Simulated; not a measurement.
As:

```
As
1.0
     1.82500   -5.50000    0.00000
     1.82500    5.50000    0.00000
     0.00000    0.00000    4.47000
As
4
Cartesian
  1.8250 1.2100 2.5032
  1.8250 -4.2900 4.2018
  1.8250 -1.2100 1.9668
  1.8250 4.2900 0.2682
```

This isn't the form of As at room conditions, which is rhombohedral.

Base run:

```yaml
Program: an electronic-structure code
Functional: r2SCAN
Potentials_or_basis: all-electron LAPW, scalar-relativistic
Cutoff: 275 eV (chosen from the basis error)
Basis_error_allowed: 0.002 eV/atom
k_mesh: 8 × 8 × 6
Occupations: fermi-dirac, width 0.05 eV
Spin: no spin polarisation
```

Its results: pressure 1.4 GPa; largest force 0.379 eV/Å.

Question: The run is repeated on the same cell with these changes: functional from r2SCAN to PBEsol. What comes out?

Answer: Pressure -0.3 GPa; largest force 0.113 eV/Å.

Time and hardware: two timed runs behind this (inputs of 4 atoms) took 54 s of wall time each, on 2 threads of Intel Xeon Platinum 8375C (Ice Lake). The hosts were shared with other jobs. The program was a development build.
